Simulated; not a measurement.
# Formation energy of LuCuS₂

Computed with an electronic-structure code (plane waves, PAW, 420 eV cutoff): PBE, scalar-relativistic, no spin polarisation, Γ-centred 10×10×6 mesh, 0.05 eV Gaussian smearing; PAW files: the program's generated set soft_2.

The chain of runs began from a structure of the Materials Project database, expanded in volume; all values here are this work's own. Such entries can be computed or ordered models and not known phases.

The structure is trigonal, space group P3m1 (No. 156). Conventional cell: a = 3.864 Å, b = 3.864 Å, c = 6.099 Å, α = 90.00°, β = 90.00°, γ = 120.00°. Cu (site symmetry 3m) is surrounded by 4 S at 2.30 to 2.36 Å. Around Lu (site symmetry 3m) lie 6 S at 2.63 to 2.76 Å. Around S (site symmetry 3m) lie 1 Cu at 2.30 Å and 3 Lu at 2.63 Å. S (site symmetry 3m) has 3 Cu at 2.36 Å as nearest neighbours. (Shells end 15 % past the nearest neighbour.)

The elements were computed in their standard states with the same datasets, cutoff and functional. Absolute energies hang on the potentials; compare differences alone.

Energy of the relaxed cell (4 atoms, smearing extrapolated to zero): -23167.096 eV. Elements, in eV/atom: Cu -6625.175, Lu -14732.426, S -902.059.

Task: What is the formation energy?

Result: [-23167.096 − (1 × -6625.175 + 1 × -14732.426 + 2 × -902.059)] / 4 = -1.34 eV/atom, or -130 kJ per mole of atoms.

The value is for 0 K, without zero-point energy. Uncorrected semilocal values for oxides, chalcogenides and halides often miss by tenths of an eV an atom. A negative value shows stability against the elements alone, not against other compounds or structures.

Bader charges against formal ones: Cu +0.46 (+1), Lu +1.87 (+3), S −1.17 (−2). The cations give up 58 % of the formal charge; Bader charges stay under formal ones because the anions' density reaches into the cations' basins, the more so the higher the formal charge and the softer the anion.

Formal charges Cu⁺, Lu³⁺, S²⁻ balance and leave closed shells on every ion, so a band insulator is expected, and the gap is 1.39 eV.

Kohn–Sham gaps of semilocal functionals lie under measured ones, often by a third or more. No spin–orbit coupling, a notable omission for heavy elements.

Timing: the PBE single point behind this (4 atoms in its input) took 2.3 min on 2 threads of Arm Neoverse N1, with a peak memory of 0.7 GiB. Command: `dft run input.yaml --threads 2 --pin off --max-ram 2662MiB --backend cpu --events-out ev --progress --plain --runs-dir out`. The host was shared, so the time is rough. The program was a development build.
